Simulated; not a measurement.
Crystal: FeO (Wuestite).

```
Fe O
1.0
     2.15540    2.15540    4.31080
     2.15540   -2.15540    0.00000
     2.15540    2.15540    0.00000
Fe O
2 2
Direct
  0.00000 0.00000 0.00000
  0.50000 0.50000 0.00000
  0.50000 0.00000 0.50000
  0.00000 0.50000 0.50000
```

The cell isn't the ideal one: another cell of the same crystal, with 4 atoms.

Base run:

* Program: an electronic-structure code
* Functional: LDA
* Potentials or basis: built-in PAW
* Cutoff: 420 eV (not typed: the program's choice for these potentials)
* k mesh: 8 × 8 × 8
* Occupations: fermi-dirac, width 0.05 eV
* Spin: collinear spin, ferromagnetic start
* Starting moments: [3.0, 3.0, 0.0, 0.0] μB

Its results: band gap on the k mesh none (metal or under the smearing width); pressure -15.6 GPa.

Task: The run is repeated on the same cell with these changes: spin from collinear spin, ferromagnetic start to no spin polarisation. What comes out?

Result: Band gap on the k mesh none (metal or under the smearing width); pressure -40.4 GPa.

Caveats: semilocal functionals often make such compounds metallic where correlation or magnetic order opens a gap, which also shifts bond lengths; the PAW data sets come from PBE, with cores solved anew for the run's functional, which leaves a small shift of forces and pressure; the pressure on the cell as given is tens of GPa (some runs); the run breaks the cell's symmetry a little (some runs).

Time and hardware: of two timed runs behind this (LDA single point; inputs of 4 atoms), the shorter needed 1 s of wall time and the longer 2.4 s, on 2 threads of AMD EPYC 9B45 (Zen 5). Launch command: `dft run input.yaml --threads 2 --pin off --max-ram 5632MiB --backend cpu --events-out ev --progress --plain --runs-dir out`. The hosts were shared, and the program was a development build.
